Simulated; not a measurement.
**Field gradients at the nuclei in In2O3**

The cell is a structure deposited in the COD, its atoms then relaxed with PBE in this cell.

Space group R-3c:H (No. 167); a = 5.4870, c = 14.5100 Å, γ = 120.00°.

```
site  Wyckoff  site symmetry       x       y       z
  In      12c             3.  0.0000  0.0000  0.8579
   O      18e             .2  0.9626  0.3333  0.0833
```

One atom of each set is listed; the run and its k-mesh use a cell of 10 atoms with edges of 5.78, 5.78, 5.78 Å.

Method: Kohn–Sham DFT, PBE, plane waves and PAW (field gradients read without the response of the frozen cores, which leaves them typically 4 to 6 % off), scalar-relativistic, 420 eV cutoff, Γ-centred 4×4×4 k-points, Fermi–Dirac smearing 0.02 eV.

Conventions: |V_zz| ≥ |V_yy| ≥ |V_xx|, η = (V_xx − V_yy)/V_zz, C_Q = eQV_zz/h.

In-115: I = 9/2, Q = 772.0 mb; ¹⁷O: I = 5/2, Q = -25.58 mb. Nuclear quadrupole moments: year-2017 set (Pyykkö).

```
site  atoms          first shell  V_xx, V_yy, V_zz (10²¹ V/m²)     η  C_Q (MHz)
  In      4   6 O at 2.12–2.26 Å            -2.20, -2.20, 4.39  0.00       82.0
   O      6  4 In at 2.12–2.26 Å             1.00, 3.52, -4.52  0.56       2.80
```

An axis of threefold or higher order runs through In, so V_zz lies along it and η is zero.

At this cell the PBE pressure is 8 GPa, so with PBE the cell would grow if it were relaxed. Without spin–orbit coupling (the program notes it for In) the gradients can shift by some per cent, and by up to a factor of two, as the program warns.

Run time: the run behind this (10 atoms in its input) took 4.5 s (wall time) on one thread of AMD EPYC 9R45 (Zen 5), with a peak memory of 0.48 GiB. Command: `dft run input.yaml --threads 1 --pin off --max-ram 3072MiB --backend cpu --events-out ev --progress --plain --runs-dir out`. The host was shared with other jobs. The program was a development build.
